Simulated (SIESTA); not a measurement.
The system is DyN.

```
CELL_PARAMETERS angstrom
0.00000 2.45250 2.45250
2.45250 0.00000 2.45250
2.45250 2.45250 0.00000
ATOMIC_POSITIONS crystal
Dy 0.00000 0.00000 0.00000
N 0.50000 0.50000 0.50000
```

| Property | Result |
| --- | --- |
| Program | SIESTA 5.4.2 |
| Task | single point |
| Functional | PBE |
| Potentials or basis | PseudoDojo 0.4 standard with PseudoDojo 3+ lanthanides (4f in the core) (PBE files) |
| Basis | DZP (energy shift 0.002 Ry) |
| Grid cutoff | 800 Ry |
| Energy shift | 0.002 Ry |
| k mesh | 9 × 9 × 9 |
| Occupations | fermi-dirac, width 0.05 eV |
| Spin | collinear spin, ferromagnetic start |
| Starting moments | [5.0, 0.0] μB |

On this cell: pressure 1.0 GPa; largest force zero by symmetry; net moment 0.00 μB per cell; band gap on the k mesh none (metal or under the smearing width).

The same run follows on a disturbed copy (atoms moved at random, drawn with an rms of 0.05 Å):

```
CELL_PARAMETERS angstrom
0.00000 2.45250 2.45250
2.45250 0.00000 2.45250
2.45250 2.45250 0.00000
ATOMIC_POSITIONS crystal
Dy 0.00670 0.98792 0.01786
N 0.49428 0.49823 0.49519
```

**Question.** What does the disturbed cell give?

**Answer.** The energy (extrapolated to zero smearing) moves by +2.4 meV/atom; pressure 1.2 GPa; largest force 0.157 eV/Å; net moment 0.00 μB per cell; band gap on the k mesh 0.13 eV, indirect (least direct gap 0.46 eV).

Forces on the atoms (eV/Å):
```
Dy  -0.036 -0.152 -0.003
N    0.034  0.150  0.006
```

Stress tensor (GPa, compression positive):
```
 0.83 -0.06 -0.01
-0.06  2.25 -0.01
-0.01 -0.01  0.60
```

Caveats: the magnetic or orbital state may not be the lowest; semicore shells carry a single zeta, which can move pressures by several GPa and volumes by a few percent; spin-orbit coupling is left out, which moves the levels of the heavy elements; the 4f electrons are frozen in the core as for a trivalent ion, so they carry no moment and show no levels; the basis of atomic orbitals isn't converged, which shifts pressures, moduli and gaps; an odd mesh through Γ misses points on the zone boundary, where band edges often lie (some runs).

Cost: of two timed runs behind this (PBE single point; inputs of 2 atoms), the shorter took 3.4 min of wall time and the longer 3.6 min, on one thread of Arm Neoverse V1. Launch command of the longer: `siesta < DyN.fdf > DyN.out 2>&1`. The hosts were shared with other jobs, which can slow a run.
